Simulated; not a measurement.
Crystal: Br.

```xyz
4
Lattice="3.3632 -2.3226 0.0000 3.3632 2.3226 0.0000 0.0000 0.0000 8.7023" Properties=species:S:1:pos:R:3 pbc="T T T"
Br    3.3632    0.6266    3.3948
Br    3.3632    1.6959    7.7459
Br    3.3632   -0.6266    5.3075
Br    3.3632   -1.6959    0.9564
```

Base run:

| Property | Result |
| --- | --- |
| Program | unnamed code |
| Functional | r2SCAN |
| Potentials or basis | all-electron LAPW, scalar-relativistic |
| Cutoff | 319 eV (chosen from the basis error) |
| Basis error allowed | 0.002 eV/atom |
| k mesh | 7 × 7 × 3 |
| Occupations | fermi-dirac, width 0.05 eV |
| Spin | no spin polarisation |

Its results: band gap on the k mesh 2.23 eV, indirect (least direct gap 2.25 eV); pressure 0.7 GPa; largest force 0.593 eV/Å.

Question: After a change of settings the same cell gave: band gap on the k mesh 1.76 eV, indirect (least direct gap 1.78 eV); pressure -1.2 GPa; largest force 0.694 eV/Å. Which change was it?
A. functional from r2SCAN to LDA
B. functional from r2SCAN to PBE
C. functional from r2SCAN to PBEsol

Answer: A.

r2SCAN gives the wider gap, since meta-GGAs in the generalised Kohn-Sham scheme recover part of the derivative discontinuity.

Wall-clock times with 4 atoms in the input: PBE band structure, 89 s; LDA band structure, 92 s; PBEsol band structure, 1.7 min; r2SCAN band structure, 1.7 min. They ran on 2 threads of Intel Xeon at 2.5 GHz (Skylake/Cascade Lake). This isn't a like-for-like benchmark. The hosts were shared, and the program was a development build.
